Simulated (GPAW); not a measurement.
# CuF2 (I4/mmm) in GPAW: reference runs

Aim: a first look at CuF2 with PBEsol, on the cell as given.

Program: GPAW 26.7.0. These are calculated values, not measurements. Logs are shortened: lines on timing, memory, paths and dates and some standing lists are left out, and cuts for length are marked. The log counts tension as positive stress, the text compression.

## 1. Starting point

It takes space group I4/mmm (No. 139, tetragonal). The conventional cell has a = 3.733 Å, b = 3.733 Å, c = 11.934 Å, α = 90.00°, β = 90.00°, γ = 90.00°. Cu (site symmetry 4/mmm) is surrounded by 4 F at 1.87 Å. F (site symmetry mmm) has 2 Cu at 1.87 Å as nearest neighbours.

The cell comes from a database or a generator and needn't be the stable form of this composition.

## 2. Single point, PBEsol

run.py reads:

```python
from ase import Atoms
from ase.dft.bandgap import bandgap
from ase.io import write
from ase.units import GPa
from gpaw import GPAW, PW, setup_paths

setup_paths.insert(0, '.')

atoms = Atoms(['Cu', 'F', 'F'],
              cell=[[-1.866399, 1.866399, 5.966931],
                    [1.866399, -1.866399, 5.966931],
                    [1.866399, 1.866399, -5.966931]],
              scaled_positions=[[0.0, 0.0, 0.0],
                                [0.0, 0.5, 0.5],
                                [0.5, 0.0, 0.5]],
              pbc=True)

calc = GPAW(mode=PW(800),
            xc='PBEsol',
            kpts={'size': (10, 10, 10), 'gamma': True},
            occupations={'name': 'fermi-dirac', 'width': 0.05},
            nbands=25,
            convergence={'density': 1e-05, 'energy': 1e-05},
            maxiter=150,
            txt='gpaw.txt')
atoms.calc = calc
energy = atoms.get_potential_energy()
forces = atoms.get_forces()
stress = atoms.get_stress()
calc.write('gs.gpw')
write('result.traj', atoms)
print(f'Energy: {energy:.6f} eV')
print('Forces (eV/A):')
print(forces.round(4))
print('Stress (GPa):', (stress / GPa).round(3))
print('Fermi level:', round(calc.get_fermi_level(), 4), 'eV')
print(f'Gap: {bandgap(calc)[0]:.4f} eV, direct: {bandgap(calc, direct=True)[0]:.4f} eV')
```

Potentials or basis: PAW data sets generated in the run's folder for this functional, pw.

Started as:

```
gpaw-setup -f PBEsol Cu F
OMP_NUM_THREADS=1 python run.py
```

gpaw.txt:

```text
__  _  _
 | _ |_)|_||  |
 |__||  | ||/\| - 26.7.0

Input parameters:
  mode=PW(ecut=800.0),
  convergence={'density': 1e-05, 'energy': 1e-05},
  kpts=MonkhorstPack(size=(10, 10, 10), gamma=True),
  maxiter=150,
  nbands=25,
  occupations=Occupations(name='fermi-dirac', width=0.05),
  xc=XC(name='PBEsol')

Diagonalizing LCAO Hamiltonian
Converting LCAO to pw mode

        F
       Cu   F

Atoms  # Å, Bohr magnetons
|   | symbol |        x |        y |        z |    initial magnetic moments |
|---|--------|----------|----------|----------|-----------------------------|
| 0 |     Cu | 0.000000 | 0.000000 | 0.000000 | ( 0.0000,  0.0000,  0.0000) |
| 1 |      F | 1.866399 | 0.000000 | 0.000000 | ( 0.0000,  0.0000,  0.0000) |
| 2 |      F | 0.000000 | 1.866399 | 0.000000 | ( 0.0000,  0.0000,  0.0000) |

Unit cell  # Å
| periodic |         x |         y |         z |  lengths |     angles |
|----------|-----------|-----------|-----------|----------|------------|
|      yes | -1.866399 |  1.866399 |  5.966931 | 6.524658 | 146.756376 |
|      yes |  1.866399 | -1.866399 |  5.966931 | 6.524658 | 146.756376 |
|      yes |  1.866399 |  1.866399 | -5.966931 | 6.524658 |  47.724644 |

Number of symmetries: 16
Symmetry operations  # r_c * U_cc + t_c -> r_c
|    | kind |            matrix            |
|----|------|------------------------------|
|  0 |  σ   |  1, 1, 1,  0, 0,-1,  0,-1, 0 |
|  1 |  C4  |  1, 1, 1,  0, 0,-1, -1, 0, 0 |
|  2 |  E   |  1, 0, 0,  0, 1, 0,  0, 0, 1 |
|  3 |  σ   |  1, 0, 0,  0, 1, 0, -1,-1,-1 |
|  4 |  σ   |  0, 1, 0,  1, 0, 0,  0, 0, 1 |
|  5 |  C2  |  0, 1, 0,  1, 0, 0, -1,-1,-1 |
|  6 |  C2  |  0, 0, 1, -1,-1,-1,  1, 0, 0 |
|  7 |  S4  |  0, 0, 1, -1,-1,-1,  0, 1, 0 |
|  8 |  C4  |  0, 0,-1,  1, 1, 1,  0,-1, 0 |
|  9 |  σ   |  0, 0,-1,  1, 1, 1, -1, 0, 0 |
| 10 |  σ   |  0,-1, 0, -1, 0, 0,  1, 1, 1 |
| 11 |  C2  |  0,-1, 0, -1, 0, 0,  0, 0,-1 |
| 12 |  C2  | -1, 0, 0,  0,-1, 0,  1, 1, 1 |
| 13 |  i   | -1, 0, 0,  0,-1, 0,  0, 0,-1 |
| 14 |  S4  | -1,-1,-1,  0, 0, 1,  1, 0, 0 |
| 15 |  C2  | -1,-1,-1,  0, 0, 1,  0, 1, 0 |

BZ-sampling:
  Number of BZ points: 1000
  Number of IBZ points: 102

  Monkhorst-Pack size: [10, 10, 10]
  Monkhorst-Pack shift: [0.05, 0.05, 0.05]

K-points  # in reciprocal-cell coordinates
|     |                                coordinates |     weight |
|-----|--------------------------------------------|------------|
|   0 | (  0.00000000,   0.00000000,   0.00000000) | 0.00100000 |
|   1 | (  0.10000000,  -0.10000000,   0.00000000) | 0.00400000 |
|   2 | (  0.10000000,  -0.10000000,   0.10000000) | 0.00400000 |
|   3 | (  0.10000000,   0.00000000,   0.00000000) | 0.00800000 |
|   4 | (  0.10000000,   0.10000000,  -0.10000000) | 0.00200000 |
|   5 | (  0.20000000,  -0.20000000,   0.00000000) | 0.00400000 |
|   6 | (  0.20000000,  -0.20000000,   0.10000000) | 0.00800000 |
|   7 | (  0.20000000,  -0.20000000,   0.20000000) | 0.00400000 |
|   8 | (  0.20000000,  -0.10000000,   0.00000000) | 0.01600000 |
|   9 | (  0.20000000,  -0.10000000,   0.10000000) | 0.00800000 |
| ... |                                            |            |
| 101 | (  0.50000000,   0.50000000,   0.50000000) | 0.00100000 |

Plane wave coefficients: 4296
Cutoff: 800.0 eV

Spin-components: 1 (collinear spins)
Bands:           25
Projectors:      16
Spin-degeneracy: 2
Datatype:        complex128

Parallelization:
  kpt:    1
  domain: 1
  band:   1

Density:
  Valence electrons: 25.0
  Components: 1
  Grid points: [45 45 45]
  Charge: 0.0  # |e|

Potential:
  Grid points: [45 45 45]

species:
  Cu:
    name:    Copper
    Z:       29.0
    valence: 11
    core:    18
    charge:  0.0  # [|e|]
    compensation charges:
      type: gauss
      rc: 0.33  # [Å]
      lmax: 2
    cutoffs:
      filter: 2.06  # [Å]
      core: 2.43  # [Å]
    projectors
    | kind |    occ | energy [eV] | rcut [Å] |
    |------|--------|-------------|----------|
    |   4s |  1.000 |      -4.607 |    1.164 |
    |   4p |  0.000 |      -0.637 |    1.164 |
    |   3d | 10.000 |      -5.060 |    1.058 |
    |    s |        |      22.604 |    1.164 |
    |    p |        |      26.574 |    1.164 |
    |    d |        |      22.151 |    1.058 |

    Using partial waves for Cu as LCAO basis

  F:
    name:    Fluorine
    Z:       9.0
    valence: 7
    core:    2
    charge:  0.0  # [|e|]
    compensation charges:
      type: gauss
      rc: 0.20  # [Å]
      lmax: 2
    cutoffs:
      filter: 1.14  # [Å]
      core: 0.74  # [Å]
    projectors
    | kind |    occ | energy [eV] | rcut [Å] |
    |------|--------|-------------|----------|
    |   2s |  2.000 |     -29.719 |    0.635 |
    |   2p |  5.000 |     -11.050 |    0.635 |
    |    s |        |      -2.507 |    0.635 |
    |    p |        |      16.162 |    0.635 |
    |    d |        |       0.000 |    0.635 |

    Using partial waves for F as LCAO basis

Reference energy: -50396.506780  # eV

eigensolver:
  PPCG
  Converge bands: occupied
  niter=2

density mixing:
  MSR1-Mixer
  Pratt-step length: 0.05
  Maximum mixing coefficient: 0.75
  Old densities: 10
  SVD Regularization: 0.005
  Good broyden scale: 1.0
  Trust region scale: 1.0
  Backstep threshold: 4.0
  History deletion threshold: 6.0
  Fourier metric: weight=20.0, sigma=0.015

occupation numbers:
  Fermi-Dirac:
    width: 0.0500  # eV

poisson solver:
  ecut: 6400.0  # eV

xc functional:
  name: PBEsol with 2 nearest neighbor stencil

convergence criteria:
- Maximum integral of absolute [dens]ity change: 1e-05 electrons / valence electron
- Maximum [total energy] change in last 3 cyles: 1e-05 eV / valence electron
- Maximum integral of absolute [eigenst]ate change: 4e-08 eV^2 / valence electron
maximum number of iterations: 150

SCF iterations
|iter     | |      energy | eigst |  dens |
|---------|-|-------------|-------|-------|
|iter:   1| |  -15.295405 | -0.28 |       |
|iter:   2| |  -14.243240 | -1.60 | -1.03 |
|iter:   3| |  -12.147443 | -0.59 | -1.09 |
|iter:   4| |  -12.066060 | -2.62 | -1.51 |
|iter:   5| |  -12.031586 | -2.66 | -1.75 |
|iter:   6| |  -12.031586 | -4.57 | -2.75 |
|iter:   7| |  -12.031600c| -5.44 | -3.07 |
|iter:   8| |  -12.031593c| -6.11 | -3.77 |
|iter:   9| |  -12.031593c| -7.98c| -4.34 |
|iter:  10| |  -12.031593c| -8.54c| -4.71 |
|iter:  11| |  -12.031593c| -9.04c| -5.60c|

Converged in 11 steps
Energy contributions relative to reference atoms: (reference = -50396.506780)

Energy contributions:
  Kinetic:           0.729078
  Coulomb:          -3.540328
  Zero:              0.265044
  External:          0.000000
  Xc:               -9.480856
  Entropy:          -0.009062
  Spinorbit:         0.000000
  ----------------------------
  Free energy:     -12.036124
  Extrapolated:    -12.031593

dipole moment: (-4.042637, -4.042637, -48.572656)  # |e|*Ang

Fermi level: -3.049
Eigenvalues  # (at kpt = [0.000, 0.000, 0.000])
| band index |      eig [eV] | occ [0-2] |
|------------|---------------|-----------|
|          0 |       -25.481 |     2.000 |
|        ... |               |           |
|          5 |        -5.633 |     2.000 |
|          6 |        -5.412 |     2.000 |
|          7 |        -5.412 |     2.000 |
|          8 |        -5.005 |     2.000 |
|          9 |        -4.602 |     2.000 |
|         10 |        -4.602 |     2.000 |
|         11 |        -4.517 |     2.000 |
|         12 |        -4.405 |     2.000 |
|         13 |         0.728 |     0.000 |
|         14 |         4.657 |     0.000 |
|         15 |         5.221 |     0.000 |
|         16 |         9.508 |     0.000 |
|         17 |        11.610 |     0.000 |
|         18 |        12.005 |     0.000 |
|         19 |        12.009 |     0.000 |
|         20 |        12.583 |     0.000 |
|        ... |               |           |
|         24 |        15.981 |     0.000 |

No gap
No difference between direct/indirect transitions

Forces  # eV/Ang
|        x |        y |       z |
|----------|----------|---------|
| -0.00000 | -0.00000 | 0.00000 |  # Cu   0
|  0.00000 |  0.00000 | 0.00000 |  # F    1
|  0.00000 |  0.00000 | 0.00000 |  # F    2

Stress tensor  # eV/Ang^3
|         x |         y |         z |
|-----------|-----------|-----------|
|  0.006877 |  0.000000 | -0.000000 |
|  0.000000 |  0.006877 | -0.000000 |
| -0.000000 | -0.000000 |  0.005883 |

# Writing to gs.gpw (mode='')
```

Wall time 6.9 min (1 thread of Arm Neoverse V2, shared host); peak memory 0.51 GiB.

What came out:

```
Free energy            : -12.0361 eV
Pressure               : -1.0 GPa
Band gap on the k mesh : none (metal or under the smearing width)
```

Levels at points of the mesh, in eV from the Fermi level:
| k point | band 11 | band 12 | band 13 | band 14 | band 15 | band 16 |
| --- | --- | --- | --- | --- | --- | --- |
| (0.00, 0.00, 0.00) | -1.55 | -1.47 | -1.36 | 3.78 | 7.71 | 8.27 |
| (0.50, 0.00, 0.50) | -0.74 | -0.50 | -0.19 | 6.83 | 7.16 | 8.93 |
| (0.50, 0.50, 0.00) | -0.50 | -0.50 | 1.74 | 7.69 | 8.90 | 9.77 |
| (0.50, 0.50, 0.50) | -1.55 | -1.47 | -1.34 | 4.48 | 5.46 | 11.39 |

Caveat: with these Cu and Au data sets, volumes or pressures lay over 1.5 % or 2 GPa off other programs in two to four cells of ten; an odd number of electrons without spin polarisation forces a metal; a magnetic or distorted state may lie lower; the run has no spin polarisation; semilocal functionals often make such compounds metallic where correlation or magnetic order opens a gap, which also shifts bond lengths; the program warned that so skewed a cell can give wrong results. With open d or f shells a metallic result of PBEsol can be an artefact of self-interaction; +U or a hybrid may open a gap.
